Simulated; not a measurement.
Runs of the program on MnSe. It takes space group F-43m (No. 216, cubic). The conventional cell has a = 5.820 Å, b = 5.820 Å, c = 5.820 Å, α = 90.00°, β = 90.00°, γ = 90.00°. Around Se (site symmetry -43m) lie 4 Mn at 2.52 Å. Around Mn (site symmetry -43m) lie 4 Se at 2.52 Å.

```tsv
spin	fixed moment (μB)	k mesh	pressure (GPa)	moment (μB)
collinear, program default start	0.0	7 × 7 × 7	(a)	0.00
collinear, ferromagnetic start	8.0	7 × 7 × 7	29.1	8.00
collinear, random start	-	8 × 8 × 8	2.6	4.89
collinear, ferromagnetic start	6.0	7 × 7 × 7	12.2	6.00
collinear, ferromagnetic start	3.0	7 × 7 × 7	-8.0	3.00
```

Alike in all rows: task single point; level PBE; potentials or basis built-in PAW; cell as given; cutoff (eV) 420; smearing fermi-dirac 0.05 eV.

Problem. Fill in the values left out.

Solution. (a) -15.1.

Caveats: the total moment is fixed, so each spin has its own Fermi level (some runs); the thresholds are loose for stress (some runs); a cell with one magnetic atom can't hold antiferromagnetic order, which such compounds often take (some runs); the pressure on the cell as given is tens of GPa (some runs).

Cost: 5 timed runs behind this (PBE single point; inputs of 2 atoms) took 3.1 to 5.8 s of wall time each (median 3.6 s), on 2 threads of AMD EPYC 7R43 (Zen 3). The hosts were shared, so the times are rough. The program was a development build.
